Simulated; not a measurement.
## Tl$_{2}$CdGeTe$_{4}$ (I-42m) at 2 levels of theory

One geometry, relaxed with PBE; plane waves with PAW potentials, scalar-relativistic. No spin polarisation. Gaps are the least over mesh and band path; pressure is positive in compression.

```xyz
8
Lattice="-4.3134 4.3134 3.5995 4.3134 -4.3134 3.5995 4.3134 4.3134 -3.5995" Properties=species:S:1:pos:R:3 pbc="T T T"
Tl    0.0000    4.3134    0.0000
Tl    4.3134    0.0000    0.0000
Cd    0.0000    0.0000    0.0000
Ge    0.0000    0.0000    3.5995
Te   -1.4851    1.4851    5.2137
Te    1.4851    1.4851    1.9853
Te    2.8283    2.8283   -1.6142
Te    1.4851   -1.4851    5.2137
```

| level | cutoff (eV) | k mesh | gap (eV) | pressure (GPa) |
| --- | --- | --- | --- | --- |
| PBE | 420 | 6×6×6 | 0.40 | 0.0 |

Task: What comes out on the same cell with PBEsol?

Result:
```
 level  cutoff (eV)  k mesh  gap (eV)  pressure (GPa)
PBEsol          420   6×6×6      0.35            -2.3
```

Spin-orbit coupling matters for the bands of heavy elements and is left out.

The cell was found by a structure search, and a measured cell (COD) relaxes into it.

Wall time of the runs with 8 atoms in the input, where recorded: PBE cell relaxation (4 runs), 30 s to 3.2 min each; PBEsol single point, 2.9 min; PBE single point, 3 min. They ran on one thread of AMD EPYC 9R45 (Zen 5). The times give a sense of scale, and aren't a controlled comparison. The hosts were shared, so the times are rough. The program was a development build.
